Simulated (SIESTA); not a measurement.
## BaC2: band structure with PBEsol

BaC2:

```
Ba C
1.0
    -2.20352    2.20352    3.63449
     2.20352   -2.20352    3.63449
     2.20352    2.20352   -3.63449
Ba C
1 2
Direct
  0.00000 0.00000 0.00000
  0.41299 0.41299 0.00000
  0.58701 0.58701 0.00000
```

The cell comes from a database or a generator and needn't be the stable form of this composition.

```yaml
Program: SIESTA 5.4.2
Task: band structure
Functional: PBEsol
Potentials_or_basis: PseudoDojo 0.4 standard (PBEsol files)
Basis: DZP (energy shift 0.003 Ry; two zetas on semicore shells; d shell added on Ba)
Grid_cutoff: 500 Ry
Energy_shift: 0.003 Ry
k_mesh: 9 × 9 × 9
Occupations: fermi-dirac, width 0.05 eV
Spin: no spin polarisation
```

The pressure is 1.2 GPa and the largest force is 2.821 eV/Å. The band gap on the k mesh is 1.59 eV, indirect (least direct gap 2.32 eV) and the band gap along the path is 1.55 eV, indirect (least direct gap 2.25 eV).

Forces in eV/Å, atoms in the order of the input:
```
Ba   0.000  0.000  0.000
C    0.000  0.000 -2.821
C    0.000  0.000  2.821
```

Stress tensor (GPa, compression positive):
```
-1.66  0.00  0.00
 0.00 -1.66  0.00
 0.00  0.00  6.92
```

Levels at the corners of the path, in eV from the valence-band top:
| point | band 5 | band 6 | band 7 | band 8 | band 9 | band 10 | band 11 | band 12 | band 13 | band 14 |
| --- | --- | --- | --- | --- | --- | --- | --- | --- | --- | --- |
| Γ | -11.06 | -2.45 | -1.70 | -0.82 | -0.82 | 3.26 | 3.26 | 3.77 | 4.69 | 5.90 |
| X | -11.18 | -2.60 | -1.22 | -0.89 | -0.70 | 1.55 | 5.60 | 6.37 | 7.88 | 7.98 |
| Y | -10.89 | -2.80 | -1.57 | -1.22 | -0.46 | 2.80 | 5.60 | 5.85 | 6.91 | 8.02 |
| S | -10.75 | -2.92 | -1.76 | -1.44 | -0.35 | 4.32 | 5.02 | 6.05 | 6.89 | 7.16 |
| Γ | -11.06 | -2.45 | -1.70 | -0.82 | -0.82 | 3.26 | 3.26 | 3.77 | 4.69 | 5.90 |
| Z | -11.25 | -2.92 | -0.98 | -0.98 | -0.19 | 2.75 | 5.98 | 6.51 | 6.51 | 6.54 |
| S1 | -10.75 | -2.92 | -1.76 | -1.44 | -0.35 | 4.32 | 5.02 | 6.05 | 6.89 | 7.16 |
| N | -10.57 | -3.40 | -1.96 | -1.63 | 0.00 | 4.85 | 5.29 | 5.83 | 6.03 | 6.30 |
| P | -11.06 | -3.10 | -1.13 | -1.13 | -0.01 | 3.10 | 3.10 | 6.66 | 7.65 | 7.88 |
| Y1 | -10.89 | -2.80 | -1.57 | -1.22 | -0.46 | 2.80 | 5.60 | 5.85 | 6.91 | 8.02 |
| Z | -11.25 | -2.92 | -0.98 | -0.98 | -0.19 | 2.75 | 5.98 | 6.51 | 6.51 | 6.54 |
| X | -11.18 | -2.60 | -1.22 | -0.89 | -0.70 | 1.55 | 5.60 | 6.37 | 7.88 | 7.98 |
| P | -11.06 | -3.10 | -1.13 | -1.13 | -0.01 | 3.10 | 3.10 | 6.66 | 7.65 | 7.88 |

It took 39 s on 1 thread of Arm Neoverse V1, with other jobs on the host, peak memory 0.26 GiB.

Caveat: this set's barium file shifts pressures by up to 1 GPa against other sets; spin-orbit coupling is left out, which moves the levels of the heavy elements; the basis of atomic orbitals isn't converged, which shifts pressures, moduli and gaps; forces of over 1 eV/Å show positions far from the minimum, so gaps and moduli don't describe the material at rest. PBEsol gaps usually lie below the measured ones, often by a third to a half.
